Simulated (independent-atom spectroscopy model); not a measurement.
Simulated ion backscattering from a thin film (Rutherford cross sections with L'Ecuyer screening, mean atomic weights, no energy loss or resonances); ideal resolution, and atoms about as light as the ion give no peak. Conditions: 0.3 MeV ¹H ions, scattering angle 165°.

Problem. Which composition gives this spectrum?

| energy (keV) | relative intensity |
| --- | --- |
| 234.1 | 20.4 |
| 277.6 | 42.1 |
| 281.9 | 100.0 |

In this model the signal per atom, relative to the largest, is 0.0765 for the peak at 234.1, 0.631 for the peak at 277.6, 1.00 for the peak at 281.9.

A. V₃CuO₈
B. VCuO₂
C. V₂Cu₂O₇
D. V₂Cu₃O₈

Solution. D. Assignments: 234.1 O, 277.6 V, 281.9 Cu. Intensity over signal per atom gives O 20.4/0.0765 ≈ 270, V 42.1/0.631 ≈ 67, Cu 100.0/1.00 ≈ 100, in the ratio 8 : 2 : 3.
